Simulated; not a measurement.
Computed with an electronic-structure code, DFT PBE, scalar-relativistic, plane waves, PAW. Settings: cutoff 420 eV, Γ-centred meshes spaced at most about 0.3 Å⁻¹, and about 0.25 Å⁻¹ or finer for metals (2π included), Gaussian smearing. No spin polarisation.

Temperature and zero-point effects are left out.

Question: Order these relaxed structures of B₂W by energy, lowest first, with the energy over the lowest of them.
1.

```cif
data_structure
_symmetry_space_group_name_H-M 'P4/mmm'
_symmetry_Int_Tables_number 123
_cell_length_a 3.0866
_cell_length_b 3.0866
_cell_length_c 3.2529
_cell_angle_alpha 90.000
_cell_angle_beta 90.000
_cell_angle_gamma 90.000
_cell_volume 30.99
loop_
_atom_site_label
_atom_site_type_symbol
_atom_site_symmetry_multiplicity
_atom_site_Wyckoff_symbol
_atom_site_fract_x
_atom_site_fract_y
_atom_site_fract_z
_atom_site_occupancy
B1 B 2 f 0.00000 0.50000 0.00000 1
W1 W 1 b 0.00000 0.00000 0.50000 1
```

2.

```cif
data_structure
_symmetry_space_group_name_H-M 'P6_3/mmc'
_symmetry_Int_Tables_number 194
_cell_length_a 3.0179
_cell_length_b 3.0179
_cell_length_c 14.0527
_cell_angle_alpha 90.000
_cell_angle_beta 90.000
_cell_angle_gamma 120.000
_cell_volume 110.84
loop_
_atom_site_label
_atom_site_type_symbol
_atom_site_symmetry_multiplicity
_atom_site_Wyckoff_symbol
_atom_site_fract_x
_atom_site_fract_y
_atom_site_fract_z
_atom_site_occupancy
B1 B 4 f 0.33333 0.66667 0.52299 1
B2 B 2 b 0.00000 0.00000 0.25000 1
B3 B 2 d 0.66667 0.33333 0.25000 1
W1 W 4 f 0.33333 0.66667 0.13514 1
```

3.

```cif
data_structure
_symmetry_space_group_name_H-M 'P6/mmm'
_symmetry_Int_Tables_number 191
_cell_length_a 3.0209
_cell_length_b 3.0209
_cell_length_c 3.3632
_cell_angle_alpha 90.000
_cell_angle_beta 90.000
_cell_angle_gamma 120.000
_cell_volume 26.58
loop_
_atom_site_label
_atom_site_type_symbol
_atom_site_symmetry_multiplicity
_atom_site_Wyckoff_symbol
_atom_site_fract_x
_atom_site_fract_y
_atom_site_fract_z
_atom_site_occupancy
B1 B 2 d 0.33333 0.66667 0.50000 1
W1 W 1 a 0.00000 0.00000 0.00000 1
```

Answer: 2 (0 meV/atom), 3 (257 meV/atom), 1 (611 meV/atom). Forms: cell 2 P6_3/mmc; cell 3 AlB2 type, P6/mmm; cell 1 P4/mmm. Counting B atoms around W (those within 1.25 times the shortest such distance or 1.15 times the sum of covalent radii): cell 2 has W 10; cell 3 has W 12; cell 1 has W 8. Cell 2 holds B–B nets (shortest 1.74 Å); cell 3 holds B–B nets (shortest 1.74 Å) (bonds between like non-metal atoms; other contacts aren't counted). Origin: cell 1, invented; cell 2, reached from a cell as deposited in COD, among other starts; cell 3, reached from a cell as deposited in COD. Shaken at random and relaxed again, cell 2 came back. Shaken at random and relaxed again, cell 3 came back.

Spin–orbit coupling, which can matter for W, is left out. Cells without such a test can be saddle points. Some candidate types were left out of the draw beforehand, so a known form may be missing.
